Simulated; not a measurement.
Input file:

```yaml
crystal:
  lattice:
    - [3.88551, 0.0, 0.0]
    - [0.0, 3.88551, 0.0]
    - [0.0, 0.0, 7.3489]
  atoms:
    - { symbol: Bi, position: [0.5, 0.0, 0.32904] }
    - { symbol: Bi, position: [0.0, 0.5, 0.67096] }
    - { symbol: Cl, position: [0.0, 0.5, 0.1472] }
    - { symbol: Cl, position: [0.5, 0.0, 0.8528] }
    - { symbol: O, position: [0.0, 0.0, 0.5] }
    - { symbol: O, position: [0.5, 0.5, 0.5] }
basis:
  ecutwfc: 420
kpoints:
  mp_grid: { grid: [6, 6, 4] }
hamiltonian:
  xc: pbe
scf:
  occupations: { method: gaussian, width: 0.02 }
output:
  forces: true
  stress: true
  eigenvalues: true
relax:
  adjacent_minimum: "off"
  f_tol: 0.01
  max_steps: 40
```

Run as
```bash
dft run input.yaml --threads 1 --pin off --max-ram 2560MiB --backend cpu --events-out ev --progress --plain --runs-dir out
```

Level of theory: DFT PBE, scalar-relativistic, plane waves, PAW.

From the run's log, abridged (final results; tables in files aren't shown):

```
SCF converged after 6 iterations
Free energy (F): -28089.412806 eV
Harris-Foulkes:  -28089.412806 eV  (|F-HF|=0.00e0)
Internal energy: -28089.412806 eV  (E = F + TS)
E sigma→0 (E₀):  -28089.412806 eV
Fermi energy:    9.259155 eV
--- Per-component energies (eV) ---
  E_band       = -194.057502
  E_kinetic    = 1275.687943
  E_local      = -4666.902791  (includes V_loc(G=0)·N_el)
  E_nonlocal   = 1282.164234
  E_hartree    = 1638.769335
  E_xc         = -667.634487
  E_vxc        = -724.621196  (∫ρ·V_xc dr)
  E_paw        = -22960.531450  (= ΣΔE_a)
  E_vpaw       = -637.928614  (= ΣTr[D̂ρ^β])
  E_aug_tail   = 0.004247  (compensation charges beyond the density's cutoff)
  E_ewald      = -3990.969838
  E_smearing   =  0.000000  (= −TS)
--- Forces (eV/Å), atoms counted from 1 ---
  atom   1  Bi     0.00000000     0.00000000     0.00778475
  atom   2  Bi     0.00000000     0.00000000    -0.00778475
  atom   3  Cl     0.00000000     0.00000000    -0.00832325
  atom   4  Cl     0.00000000     0.00000000     0.00832325
  atom   5  O      0.00000000     0.00000000     0.00000000
  atom   6  O      0.00000000     0.00000000     0.00000000
--- Stress (GPa, compression-positive) ---
        3.650626       0.000000       0.000000
        0.000000       3.650626       0.000000
        0.000000       0.000000       2.937078
  P = ⅓ Tr σ = 3.4128 GPa (34.128 kbar)
--- Band table (eV; the first three rows and the last of 30) ---
  k-point 0: bands = ["-13.9953", "-13.8053", "-13.7982", "-13.7982", "-13.7892", "-13.7579", "-13.7472", "-13.7314", "-13.7314", "-13.7227", "-10.3719", "-7.8352", "-5.8690", "-5.5129", "-1.3345", "1.1692", "3.5640", "3.5640", "5.9036", "6.3501", "6.4250", "6.4250", "6.4785", "6.4785", "6.9096", "6.9112", "6.9112", "7.2352", "11.1170", "11.8186", "13.2756", "13.2756", "15.1531", "15.1531"]
  k-point 1: bands = ["-13.9953", "-13.8053", "-13.7980", "-13.7980", "-13.7890", "-13.7580", "-13.7472", "-13.7316", "-13.7316", "-13.7227", "-10.3693", "-7.8353", "-5.9857", "-5.3932", "-1.2679", "1.0316", "3.5832", "3.5832", "5.7934", "6.0959", "6.0959", "6.3492", "6.7236", "6.7236", "6.9962", "6.9962", "7.1589", "7.4408", "10.8550", "11.4511", "13.2893", "13.2893", "15.0698", "15.0698"]
  k-point 2: bands = ["-13.9952", "-13.8053", "-13.7979", "-13.7979", "-13.7888", "-13.7581", "-13.7471", "-13.7317", "-13.7317", "-13.7227", "-10.3667", "-7.8353", "-6.0672", "-5.3090", "-1.1937", "0.8896", "3.6033", "3.6033", "5.7041", "5.9415", "5.9415", "6.3485", "6.7711", "6.7711", "7.1036", "7.1036", "7.5069", "7.5632", "10.6140", "11.0574", "13.3048", "13.3048", "14.9856", "14.9856"]
  k-point 29: bands = ["-13.9791", "-13.9791", "-13.7846", "-13.7846", "-13.7333", "-13.7333", "-13.7323", "-13.7323", "-13.7260", "-13.7260", "-8.6312", "-8.6312", "-5.2142", "-5.2142", "-1.7401", "-1.7401", "3.3705", "3.3705", "5.1605", "5.1605", "5.6147", "5.6147", "6.1256", "6.1256", "6.4762", "6.4762", "7.4024", "7.4024", "12.4209", "12.4209", "14.0348", "14.0348", "14.4950", "14.4950"]
--- Relaxed structure (6 steps of the walk, 4 accepted, 0 SCFs on fresh bases) ---
  F+E_penalty+E_count = -28089.41280568 eV   max|allowed force component| = 8.323e-3 eV/Å
  atoms:
    - { symbol: Bi, position: [0.5, 0.0, 0.32642679] }
    - { symbol: Bi, position: [0.0, 0.5, 0.67357320] }
    - { symbol: Cl, position: [0.0, 0.5, 0.14546558] }
    - { symbol: Cl, position: [0.5, 0.0, 0.85453441] }
    - { symbol: O, position: [0.0, 0.0, 0.49999999] }
    - { symbol: O, position: [0.5, 0.5, 0.49999999] }
```

The relaxation met its thresholds.

The run took 33 s on 1 thread of Arm Neoverse V2, on a shared host, peak memory 0.4 GiB.

Spin–orbit coupling is left out, which can shift energies with elements as heavy as these.